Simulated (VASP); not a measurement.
Runs of VASP 6.6.1 on PIr2. Symmetry: Fm-3m, No. 225, cubic system. Conventional cell: a = 5.588 Å, b = 5.588 Å, c = 5.588 Å, α = 90.00°, β = 90.00°, γ = 90.00°. P (site symmetry m-3m) is surrounded by 8 Ir at 2.42 Å. Around Ir (site symmetry -43m) lie 4 P at 2.42 Å. The cell is a database's computed one.

```tsv
task	cell	k mesh	cutoff (eV)	gap on the mesh (eV)	pressure (GPa)	relaxed volume (Å³/atom)
single point	Fm-3m, 14.54 Å³/atom	6 × 6 × 6	520	none	(b)	-
single point	Fm-3m, 14.52 Å³/atom	14 × 14 × 14	520	none	0.6	-
relaxation of cell and atoms	relaxed	6 × 6 × 6	600	none	-0.1	(a)
relaxation of cell and atoms	relaxed	14 × 14 × 14	600	none	0.0	14.56
single point	Fm-3m, 14.3 Å³/atom	6 × 6 × 6	520	none	5.4	-
```

Alike in all rows: level PBE; potentials or basis VASP PAW PBE potentials, release 64 (P, Ir); no spin polarisation; smearing gaussian 0.1 eV.

**Question.** Fill in the values left out.

**Answer.** (a) 14.58; (b) 0.5.

A k mesh can miss the band edges, and the runs leave out spin-orbit coupling on Ir.

A gap of «none» marks a metal or a gap under the smearing width.

Wall times with 3 atoms in the input: PBE single point (3 runs), 14 to 67 s each; PBE cell relaxation (2 runs), 34 s to 2 min each. They ran on one MPI rank of Intel Xeon Platinum 8375C (Ice Lake). The times give a sense of scale, and aren't a controlled comparison. The hosts were shared with other jobs, which can slow a run.
